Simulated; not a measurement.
Input file:

```yaml
crystal:
  lattice:
    - [3.8230934572, 0.0, 0.0]
    - [0.0, 3.8230934572, 0.0]
    - [0.0, 0.0, 3.8230934572]
  atoms:
    - { symbol: Cd, position: [0.5, 0.5, 0.5] }
    - { symbol: Ni, position: [0.5, 0.0, 0.0] }
    - { symbol: Ni, position: [0.0, 0.5, 0.0] }
    - { symbol: Ni, position: [0.0, 0.0, 0.5] }
    - { symbol: C, position: [0.0, 0.0, 0.0] }
basis:
  ecutwfc: 420
kpoints:
  mp_grid: { grid: [10, 10, 10] }
hamiltonian:
  xc: pbe
scf:
  occupations: { method: gaussian, width: 0.1 }
output:
  forces: true
  stress: true
  eigenvalues: true
```

It can be run as
```bash
dft run input.yaml --threads 1 --pin off --backend cpu --events-out ev --progress --plain --runs-dir out  # memory cap (--max-ram) not shown
```

The calculation used DFT PBE, scalar-relativistic, plane waves, PAW.

Abridged output:

```
Pseudopotentials: kind: paw
Pseudopotential: Cd, paw, valence charge 20, recommended cutoff 420 eV (normal)
Pseudopotential: Ni, paw, valence charge 18, recommended cutoff 420 eV (normal)
Pseudopotential: C, paw, valence charge 4, recommended cutoff 420 eV (normal)
Functional definition: PBE
Crystal: 5 atoms, lattice volume = 55.879 Å³
Basis set: ecut = 420 eV, 1045 PW (Γ), exchange–correlation on 54×54×54 points (8 copies of the dense FFT grid, shifted against one another)
Bands: 47, of which v1, the nominal top of the filled ones, is band 39 counted from 1 (38 counted from 0)
Symmetry: 48 space group operations
Space group: Pm-3m (ITA 221), of the structure as read, at distance tolerance 3.8e-5 Å
k-points: 56 of 1000
Initial density: superposition of atomic densities (neutral atoms: chi_scale 0, normalization atom), corrected by the library's trained network
Initial wavefunctions: pseudopotential atomic-orbital guess
Functional: x = pbe(κ = 0.804, μ = 0.21951497), c = pbe(β = 0.06672455)
SCF iter   1: F=—  HF=-26024.467823 eV  |F-HF|=—  |Δ(HF+E_count)|=         —  Δρ=3.39e-3  dr2=7.02e-3  ethr=1.77e-3  ⟨swp⟩=5.6  Hψ=8253  notcnv=0  defer=69
SCF iter   2: F=—  HF=-26024.467259 eV  |F-HF|=—  |Δ(HF+E_count)|=   5.64e-4  Δρ=1.80e-3  dr2=2.49e-3  ethr=9.01e-6  ⟨swp⟩=2.0  Hψ=5231  notcnv=0  defer=70
SCF iter   3: F=—  HF=-26024.466865 eV  |F-HF|=—  |Δ(HF+E_count)|=   3.94e-4  Δρ=6.55e-4  dr2=1.64e-4  ethr=3.20e-6  ⟨swp⟩=2.0  Hψ=3242  notcnv=0  defer=70
SCF iter   4: F=—  HF=-26024.466826 eV  |F-HF|=—  |Δ(HF+E_count)|=   3.88e-5  Δρ=1.76e-4  dr2=2.28e-5  ethr=2.11e-7  ⟨swp⟩=2.0  Hψ=3271  notcnv=0  defer=70
SCF iter   5: F=—  HF=-26024.466853 eV  |F-HF|=—  |Δ(HF+E_count)|=   2.64e-5  Δρ=8.90e-5  dr2=4.35e-6  ethr=2.92e-8  ⟨swp⟩=2.0  Hψ=3568  notcnv=0  defer=70
SCF iter   6: F=—  HF=-26024.466852 eV  |F-HF|=—  |Δ(HF+E_count)|=   7.92e-7  Δρ=1.53e-5  dr2=1.58e-7  ethr=5.58e-9  ⟨swp⟩=2.0  Hψ=3176  notcnv=0  defer=70
SCF iter   7: F=-26024.466852 eV  HF=-26024.466852 eV  |F-HF|=1.03e-8  |Δ(HF+E_count)|=   2.99e-8  Δρ=6.13e-6  dr2=1.39e-8  ethr=1.28e-10  ⟨swp⟩=8.5  Hψ=10994  notcnv=0
SCF 1 converged in 7 iterations: F = -26024.466852 eV  dr2 = 1.39e-8
SCF converged after 7 iterations
Free energy (F): -26024.466852 eV
Harris-Foulkes:  -26024.466852 eV  (|F-HF|=1.03e-8)
Internal energy: -26024.441780 eV  (E = F + TS)
E sigma→0 (E₀):  -26024.454316 eV
Entropy (-TS):   -0.025072 eV (-5.014 meV/atom)
Fermi energy:    17.695151 eV
--- Per-component energies (eV) ---
  E_band       = -1168.699877
  E_kinetic    = 1446.323308
  E_local      = -13452.076864  (includes V_loc(G=0)·N_el)
  E_nonlocal   = 1974.025262
  E_hartree    = 5804.003300
  E_xc         = -481.371548
  E_vxc        = -612.357074  (∫ρ·V_xc dr)
  E_paw        = -9076.908580  (= ΣΔE_a)
  E_vpaw       = -2132.612552  (= ΣTr[D̂ρ^β])
  E_aug_tail   = 0.001920  (compensation charges beyond the density's cutoff)
  E_ewald      = -12238.438579
  E_smearing   = -0.025072  (= −TS)
--- Forces (eV/Å), atoms counted from 1 ---
  atom   1  Cd     0.00000000     0.00000000     0.00000000
  atom   2  Ni     0.00000000     0.00000000     0.00000000
  atom   3  Ni     0.00000000     0.00000000     0.00000000
  atom   4  Ni     0.00000000     0.00000000     0.00000000
  atom   5  C      0.00000000     0.00000000     0.00000000
--- Stress (GPa, compression-positive) ---
        6.049990       0.000000       0.000000
        0.000000       6.049990       0.000000
        0.000000       0.000000       6.049990
  P = ⅓ Tr σ = 6.0500 GPa (60.500 kbar)
--- Band table (eV; the first three rows and the last of 56) ---
  k-point 0: bands = ["-85.5008", "-85.4894", "-85.4894", "-84.7712", "-46.3430", "-46.3430", "-46.3430", "-45.8418", "-45.8418", "-45.8418", "-45.6851", "-45.6851", "-45.6851", "-45.6774", "-45.6774", "-45.6774", "4.1530", "8.8128", "8.8128", "9.1103", "9.1103", "9.1103", "10.6685", "14.2322", "14.2322", "14.2322", "14.6197", "14.6197", "14.6197", "15.4068", "15.4068", "16.0994", "16.0994", "16.6330", "16.6330", "16.6330", "17.0000", "17.0000", "17.0000", "17.2736", "20.4925", "22.6348", "22.6348", "22.6348", "23.7662", "23.7662", "28.7171"]
  k-point 1: bands = ["-85.5006", "-85.4896", "-85.4894", "-84.7712", "-46.3429", "-46.3429", "-46.3428", "-45.8412", "-45.8412", "-45.8406", "-45.6854", "-45.6854", "-45.6852", "-45.6788", "-45.6779", "-45.6779", "4.2187", "8.8245", "8.8410", "9.1067", "9.1067", "9.1151", "10.7026", "13.8348", "14.1042", "14.1042", "14.6179", "14.7204", "14.7204", "15.3675", "15.4440", "16.0967", "16.2164", "16.6050", "16.6050", "16.6241", "17.0000", "17.0645", "17.0645", "17.2393", "20.5569", "22.1262", "22.7089", "22.7089", "23.7937", "24.5042", "28.2935"]
  k-point 2: bands = ["-85.4998", "-85.4903", "-85.4894", "-84.7712", "-46.3427", "-46.3427", "-46.3424", "-45.8395", "-45.8395", "-45.8375", "-45.6860", "-45.6860", "-45.6853", "-45.6828", "-45.6791", "-45.6791", "4.4024", "8.8552", "8.9065", "9.0972", "9.0972", "9.1277", "10.7677", "13.1375", "13.9017", "13.9017", "14.6131", "14.8450", "14.8450", "15.1636", "15.5517", "16.0896", "16.2730", "16.5234", "16.5234", "16.6010", "17.0002", "17.1394", "17.2622", "17.2622", "20.7195", "21.5365", "22.8785", "22.8785", "23.8810", "25.8144", "27.3926"]
  k-point 55: bands = ["-85.4931", "-85.4931", "-85.4931", "-84.7713", "-46.3990", "-46.3121", "-46.3121", "-45.8514", "-45.8514", "-45.8514", "-45.6920", "-45.6920", "-45.6920", "-45.6641", "-45.6641", "-45.6641", "6.6412", "8.6258", "8.6258", "8.6258", "9.4099", "9.4099", "11.3065", "11.3065", "11.3065", "13.1839", "15.6659", "15.6659", "15.6659", "15.7560", "15.7560", "15.7560", "16.2958", "16.2958", "16.2958", "16.7987", "16.7987", "17.0608", "17.0608", "17.0608", "19.1909", "19.1909", "19.1909", "20.9274", "28.1364", "28.1364", "28.1364"]
```

The calculation finished and met its thresholds.

Spin polarisation was left out, and a magnetic state may lie lower.

Timing: the PBE single point behind this (5 atoms in its input) needed 6.4 s of wall time on one thread (processor not recorded). The program was a development build.
